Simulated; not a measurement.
The system is NbC (Niobocarbide).

```xyz
2
Lattice="0.0000 2.2346 2.2346 2.2346 0.0000 2.2346 2.2346 2.2346 0.0000" Properties=species:S:1:pos:R:3 pbc="T T T"
Nb    0.0000    0.0000    0.0000
C     2.2346    2.2346    2.2346
```

Base run:

- Program: an electronic-structure code
- Functional: LDA
- Potentials or basis: built-in PAW
- Cutoff: 420 eV (not typed: the program's choice for these potentials)
- k mesh: 7 × 7 × 7
- Occupations: fermi-dirac, width 0.05 eV
- Spin: spin-orbit coupling, no magnetisation

Its results: band gap on the k mesh none (metal or under the smearing width); pressure -8.9 GPa.

Question: After a change of settings the same cell gave: band gap on the k mesh none (metal or under the smearing width); pressure 3.3 GPa. Which change was it?
A. k mesh from 7 × 7 × 7 to 10 × 10 × 10; spin from spin-orbit coupling, no magnetisation to no spin polarisation; potential files from those of the base run to others of the same set
B. functional from LDA to PBE
C. functional from LDA to PBEsol

Answer: B.

PBE binds less tightly than LDA, so the same cell stands under more pressure.

Caveats: the PAW data sets come from PBE, with cores solved anew for the run's functional, which leaves a small shift of forces and pressure (some runs).

Wall-clock times with 2 atoms in the input: LDA band structure, 1.2 s; PBE band structure with spin-orbit coupling, 4 s; LDA band structure with spin-orbit coupling, 4 s; PBEsol band structure with spin-orbit coupling, 5.9 s. They ran on 2 threads of Arm Neoverse V2. This isn't a like-for-like benchmark. The hosts were shared with other jobs. The program was a development build.
